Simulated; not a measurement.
**TiSi: an axial (c/a) deformation path**

One table from this session's results is given with a row withheld; the runs are named, their logs left out.

Program: an electronic-structure code. Level of theory: DFT PBEsol, scalar-relativistic, plane waves, PAW. These are calculated values, not measurements.

## The starting structure

Symmetry: Amm2, No. 38, orthorhombic system. The conventional cell has a = 3.799 Å, b = 3.613 Å, c = 4.279 Å, α = 90.00°, β = 90.00°, γ = 90.00°. Ti (site symmetry mm2) is surrounded by 8 Si at 2.62 to 2.90 Å and 4 Ti at 2.80 Å. Around Si (site symmetry mm2) lie 8 Ti at 2.62 to 2.90 Å.

Structure file:

```xyz
2
Lattice="3.7989 0.0000 0.0000 0.0000 1.8067 2.1395 0.0000 -1.8067 2.1395" Properties=species:S:1:pos:R:3 pbc="T T T"
Ti    0.0000    0.0000    0.1919
Si    1.8995    0.0000    2.3819
```

It goes back to an entry of the Materials Project, which need not be the stable form.

No relaxation comes first: the listed cell is the starting point.

## Zero of energy

The reference gives a free energy of -3096.6199 eV, pressure -4.44 GPa, largest force 0.037 eV/Å and gap on the mesh none (metal). It was computed beforehand with the settings of the runs below.

Set-up of the first run:

At fixed volume and fractional coordinates, lengths along (0.000, 0.000, 1.000) are scaled against those across it; ρ is that ratio over its starting value.

input.yaml

```yaml
crystal:
  lattice:
    - [4.0104258233, 0.0, 0.0]
    - [0.0, 1.9072707487, 1.9197929146]
    - [0.0, -1.9072707487, 1.9197929146]
  atoms:
    - { symbol: Ti, position: [0.0, 0.044836, 0.044836] }
    - { symbol: Si, position: [0.5, 0.556664, 0.556664] }
basis:
  ecutwfc: 420
kpoints:
  mp_grid: { grid: [14, 20, 20] }
hamiltonian:
  xc: pbesol
scf:
  occupations: { method: gaussian, width: 0.15 }
output:
  forces: true
  stress: true
  eigenvalues: true
```

On the command line:

```
$ dft run input.yaml --threads 1 --pin off --max-ram 2560MiB --backend cpu --events-out ev --progress --plain --runs-dir out
```

Steps of the session up to this table: Point ρ = 0.850; Point ρ = 1.200; At ρ = 0.920; ρ = 1.100; At ρ = 0.960; At ρ = 1.050; At ρ = 0.800; ρ = 1.300.

One of the session's tables, all rows but one given; the rest of the session is left out.

It belongs to the step «The scan collected». 

```
    ρ  ΔE (meV/atom)  pressure (GPa)
0.800           47.1            -6.6
0.850           30.6            -6.4
0.920            8.1            -6.0
0.960              ?               ?
1.000            0.0            -4.4
1.050           10.8            -2.8
1.100           33.9            -0.9
1.200          117.7             4.0
1.300          255.4            10.0
```

Estimate the missing values for ρ = 0.960.

Worked estimate for «ΔE (meV/atom)». A straight line through the neighbours (0.920, 8.1) and (1.000, 0.0) gives 8.1 + (0.0 − 8.1) × (0.960 − 0.920) / (1.000 − 0.920) = 4.1; a parabola fitted to 4 rows on both sides gives 1.2.

**Answer.** ΔE (meV/atom): 0.4; pressure (GPa): -5.4. In «ΔE (meV/atom)» the line misses by +3.7 and the parabola by +0.8.

Cost: 8 of the runs behind this (PBEsol single point; inputs of 2 atoms) needed 27 to 44 s of wall time each (median 29 s), on one thread of AMD EPYC 7R43 (Zen 3). The hosts were shared with other jobs. The program was a development build.
